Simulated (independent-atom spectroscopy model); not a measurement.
**Electron backscattering and penetration of TaFeP**

Material: TaFeP, density 11.915 g/cm³ (from a DFT-relaxed cell). Monte Carlo simulation with 6000 electron tracks, free-atom Dirac elastic cross sections and the Joy-Luo stopping power; no straggling, secondaries or channelling.

Input settings:

```yaml
task: "sem"
elements: ["Ta", "Fe", "P"]
counts: [1, 1, 1]
density: 11.915   # g/cm^3
beam_energy: [5, 15, 20]   # keV
tilt: 0   # deg
```

Beam tilt 0° from the normal.

| beam (keV) | backscatter coefficient | mean exit energy / beam energy | depth holding 99 % of tracks (nm) | median deposition depth (nm) | radius holding 90 % of exits (nm) |
| --- | --- | --- | --- | --- | --- |
| 5 | 0.38 | 0.72 | 94 | 28 | 47 |
| 15 | 0.40 | 0.75 | 510 | 150 | 260 |
| 20 | 0.40 | 0.74 | 790 | 240 | 430 |

Run: 1.1 s of CPU time on 1 thread of Intel(R) Xeon(R) Processor @ 2.60GHz (shared host), peak memory 0.87 GiB.
